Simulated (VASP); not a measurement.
Runs of VASP 6.6.1 on CaCl2. Symmetry: P4_2/mnm, No. 136, tetragonal system. Conventional cell: a = 6.405 Å, b = 6.405 Å, c = 4.184 Å, α = 90.00°, β = 90.00°, γ = 90.00°. Ca (site symmetry mmm) is surrounded by 6 Cl at 2.75 Å. Cl (site symmetry m2m) is surrounded by 3 Ca at 2.75 Å. The cell comes from a database or a generator and needn't be the stable form of this composition.

| level | gap on the mesh (eV) | pressure (GPa) | relaxed volume (Å³/atom) | largest force (eV/Å) |
| --- | --- | --- | --- | --- |
| PBE+TS | 5.43 | 0.0 | 27.63 | - |
| PBE+rVV10 | 5.31 | 0.0 | (b) | - |
| PBE+D3(BJ) | 5.36 | -0.1 | (a) | 0.02 |
| PBE+D4 | 5.36 | 0.0 | 28.20 | - |
| PBE+D3 | 5.36 | 0.0 | 28.36 | 0.01 |

Alike in all rows: task relaxation of cell and atoms; potentials or basis VASP PAW PBE potentials, release 64 (Ca_sv, Cl); no spin polarisation; cell relaxed; k mesh 4 × 4 × 7; cutoff (eV) 600; smearing fermi-dirac 0.05 eV.

Q: Estimate the missing entries.

A: (a) 28.18; (b) 28.57.

Caveats: an odd mesh through Γ misses points on the zone boundary, where band edges often lie.

Cost: 5 timed runs behind this (inputs of 6 atoms) needed 5.1 to 16 min of wall time each (median 8.1 min), on one MPI rank of Intel Xeon Platinum 8559C (Emerald Rapids). Among them: PBE+D3(BJ) cell relaxation, 5.1 min; PBE+D4 cell relaxation, 8.1 min. Each time covers all that its run computed. The hosts were shared with other jobs, which can slow a run.
